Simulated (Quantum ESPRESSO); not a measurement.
A run of Quantum ESPRESSO 7.5 is set up as follows.

pw.in

```
&CONTROL
  calculation = 'vc-relax'
  prefix = 'pwscf'
  outdir = './tmp'
  pseudo_dir = './pseudo'
  tprnfor = .true.
  tstress = .true.
  disk_io = 'low'
  nstep = 40
  forc_conv_thr = 0.0004
  etot_conv_thr = 1d-05
/
&SYSTEM
  ibrav = 0
  nat = 2
  ntyp = 2
  ecutwfc = 56
  ecutrho = 448
  nbnd = 22
  occupations = 'smearing'
  smearing = 'fd'
  degauss = 0.00367493
/
&ELECTRONS
  conv_thr = 4d-10
  electron_maxstep = 120
  mixing_beta = 0.5
/
&IONS
  ion_dynamics = 'bfgs'
/
&CELL
  cell_dynamics = 'bfgs'
  press = 0
  press_conv_thr = 0.3
/
ATOMIC_SPECIES
Au   196.9666 au_pbesol_v1.uspp.F.UPF
Ag   107.8682 ag_pbesol_v1.4.uspp.F.UPF
CELL_PARAMETERS angstrom
   1.4575878671    0.8415387474    4.7306410783
  -1.4575878671    0.8415387474    4.7306410783
   0.0000000000   -1.6830774949    4.7306410783
ATOMIC_POSITIONS crystal
Au     0.5000000000    0.5000000000    0.5000000000
Ag     0.0000000000    0.0000000000    0.0000000000
K_POINTS automatic
11 11 11 0 0 0
```

Potentials or basis: GBRV 1.5 PBEsol.

Command:

```sh
$ OMP_NUM_THREADS=1 mpirun -n 2 pw.x -nk 2 -in pw.in > pw.out
```

Problem. Estimate the band gap on the k mesh.

Solution. None (metal or under the smearing width).

Problem. What does it give for the space group after relaxing (to 0.05 Å)?

Solution. R-3m (No. 166).

Problem. Predict the relaxed volume.

Solution. 16.74 Å³/atom.

The path:
| step | energy change (eV) | largest force (eV/Å) | pressure (GPa) | volume (Å³) |
| --- | --- | --- | --- | --- |
| 1 | 0.0000 | 0.0000 | -5.08 | 34.82 |
| 2 | -0.0206 | 0.0000 | -1.85 | 33.92 |
| 3 | -0.0240 | 0.0000 | 0.34 | 33.40 |
| 4 | -0.0243 | 0.0000 | 0.17 | 33.44 |
| 5 | -0.0246 | 0.0000 | 0.07 | 33.47 |
| 6 | -0.0247 | 0.0000 | 0.00 | 33.49 |

The run has no spin-orbit coupling, so splittings on Au are missing.

The PBEsol cell relaxation behind this (2 atoms in its input) needed 5.4 min of wall time on 2 MPI ranks of Intel Xeon 6975P-C (Granite Rapids). The host was shared with other jobs, which can slow a run.
